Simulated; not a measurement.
What does this script print? It uses the Python package of the program (0.2.0).

`reaction.py`
```python
'''Reaction energy of Ba2TiO4 from BaO and TiO2, after relaxing atoms and volume at fixed cell shape.'''

from collections import Counter
import warnings

import dft
import numpy as np
from pymatgen.analysis.reaction_calculator import ComputedReaction
from pymatgen.entries.computed_entries import ComputedEntry

FUNCTIONAL = 'PBEsol'
KSPACING = 0.3
FILLING = 'fixed'

PHASES = {
    'Ba2TiO4 P4/mmm': (
        [(3.982053, 0.0, 0.0), (0.0, 3.982053, 0.0), (0.0, 0.0, 8.788151)],
        [
            ('Ba', (0.0, 0.0, 0.725571)),
            ('Ba', (0.0, 0.0, 0.274429)),
            ('Ti', (0.5, 0.5, 0.5)),
            ('O', (0.0, 0.5, 0.5)),
            ('O', (0.5, 0.5, 0.726617)),
            ('O', (0.5, 0.5, 0.273383)),
            ('O', (0.5, 0.0, 0.5)),
        ],
    ),
    'BaO Fm-3m': (
        [(0.0, 2.75, 2.75), (2.75, 0.0, 2.75), (2.75, 2.75, 0.0)],
        [
            ('Ba', (0.0, 0.0, 0.0)),
            ('O', (0.5, 0.5, 0.5)),
        ],
    ),
    'TiO2 P4_2/mnm': (
        [(4.5922, 0.0, 0.0), (0.0, 4.5922, 0.0), (0.0, 0.0, 2.9574)],
        [
            ('Ti', (0.0, 0.0, 0.0)),
            ('Ti', (0.5, 0.5, 0.5)),
            ('O', (0.30496, 0.30496, 0.0)),
            ('O', (0.19504, 0.80496, 0.5)),
            ('O', (0.69504, 0.69504, 0.0)),
            ('O', (0.80496, 0.19504, 0.5)),
        ],
    ),
}


def build(vectors, sites):
    crystal = dft.Crystal(lattice=dft.Lattice.of(vectors))
    for symbol, position in sites:
        crystal = crystal.atom(symbol, position)
    return crystal


def ground_state(name, crystal):
    calc = crystal.calculation()
    calc = calc.functional(FUNCTIONAL)
    calc = calc.basis(21 * dft.Ha)
    calc = calc.kpoints(spacing=KSPACING).occupations(FILLING)
    calc = calc.stress()
    calc = calc.relax(force_tolerance=0.03, max_steps=40, fix_cell=['shape'])
    return calc.run(threads=1)


def counts(outcome):
    return Counter(site.symbol for site in outcome.lattice.sites)


def volume_per_atom(outcome):
    return abs(np.linalg.det(outcome.lattice.cell_ang)) / len(outcome.lattice.sites)


def main() -> None:
    warnings.simplefilter('ignore', dft.DeckWarning)

    phases = {name: build(*cell) for name, cell in PHASES.items()}

    done = {}
    for name, crystal in phases.items():
        done[name] = ground_state(name, crystal)
        print(f'{name}: {done[name].report["free_energy_ev"]:.4f} eV, {len(done[name].lattice.sites)} atoms')

    entry = {name: ComputedEntry(dict(counts(o)), o.report['free_energy_ev']) for name, o in done.items()}
    reaction = ComputedReaction([entry['BaO Fm-3m'], entry['TiO2 P4_2/mnm']], [entry['Ba2TiO4 P4/mmm']])
    reaction.normalize_to(entry['Ba2TiO4 P4/mmm'].composition.reduced_composition)
    print(reaction)
    print('energy per formula unit of the product:', round(reaction.calculated_reaction_energy, 4), 'eV')
    for name, o in done.items():
        print(f'  {name:18s} {volume_per_atom(o):7.3f} A^3/atom')


if __name__ == '__main__':
    main()
```

Output of `python reaction.py`:
```text
Ba2TiO4 P4/mmm: -16453.1260 eV, 7 atoms
BaO Fm-3m: -6426.0950 eV, 2 atoms
TiO2 P4_2/mnm: -7199.6317 eV, 6 atoms
2 BaO + TiO2 -> Ba2TiO4
energy per formula unit of the product: -1.1201 eV
  Ba2TiO4 P4/mmm      19.058 A^3/atom
  BaO Fm-3m           20.686 A^3/atom
  TiO2 P4_2/mnm       10.314 A^3/atom
```

Notes:
- Absolute energies stand on the zero of these potentials, so only differences at equal settings mean something.
- Spin is left out of this run.
- Atoms and volume are relaxed with the cell's shape held, which in cells of lower than cubic symmetry can hide stresses and shift volumes.
- The cells come from databases of deposited and of computed structures, and not all need be stable phases.
- The reactants and the product are the structures named, not necessarily the lowest of each compound, so sign and change of volume hang on that choice. A semilocal functional's error on such energies is often 0.05 to 0.1 eV an atom, and 0.1 to 0.3 eV against gases such as O2 or F2.
- The whole script took 76 s on 1 thread of Arm Neoverse V1, on a shared host, peak memory 0.7 GiB.
